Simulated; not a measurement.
Runs of the program on AlCu. Symmetry: Pm-3m, No. 221, cubic system. Conventional cell: a = 2.998 Å, b = 2.998 Å, c = 2.998 Å, α = 90.00°, β = 90.00°, γ = 90.00°. Cu (site symmetry m-3m) has 8 Al at 2.60 Å as nearest neighbours. Around Al (site symmetry m-3m) lie 8 Cu at 2.60 Å. The cell comes from a database or a generator and needn't be the stable form of this composition.

```csv
task,level,potentials or basis,cutoff (eV),basis error allowed,pressure (GPa),V0 of scaled cells (Å³/atom),B0 (GPa)
band structure,PBEsol,"all-electron LAPW, inner shells corrected to Dirac's equation",233,0.001 eV/atom,-4.7,-,-
band structure,PBEsol,"all-electron LAPW, scalar-relativistic",233,0.001 eV/atom,-4.7,-,-
band structure,PBEsol,all-electron PAW datasets made for the crystal,240,-,-4.7,-,-
band structure,LDA,"all-electron LAPW, scalar-relativistic",233,0.001 eV/atom,(a),-,-
band structure,PBEsol,"all-electron LAPW, non-relativistic",233,0.001 eV/atom,-2.7,-,-
equation of state,r2SCAN,"all-electron LAPW, scalar-relativistic",-,0.001 eV/atom,-,12.94,(b)
equation of state,PBEsol,"all-electron LAPW, scalar-relativistic",-,0.001 eV/atom,-,12.93,127
```

Alike in all rows: no spin polarisation; cell as given; k mesh 9 × 9 × 9; smearing fermi-dirac 0.05 eV.

Problem. Fill in the values left out.

Solution. (a) -8.5; (b) 133.

Not every run made on this cell is shown here.

Wall time of the runs with 2 atoms in the input: PBEsol band structure (4 runs), 5.1 to 6.6 s each; LDA band structure, 8.4 s; PBEsol equation of state, 56 s; r2SCAN equation of state, 79 s. They ran on one thread of Arm Neoverse V2 or Intel Xeon at 2.7 GHz. Each time covers all that its run computed. The hosts were shared, so the times are rough. The program was a development build.
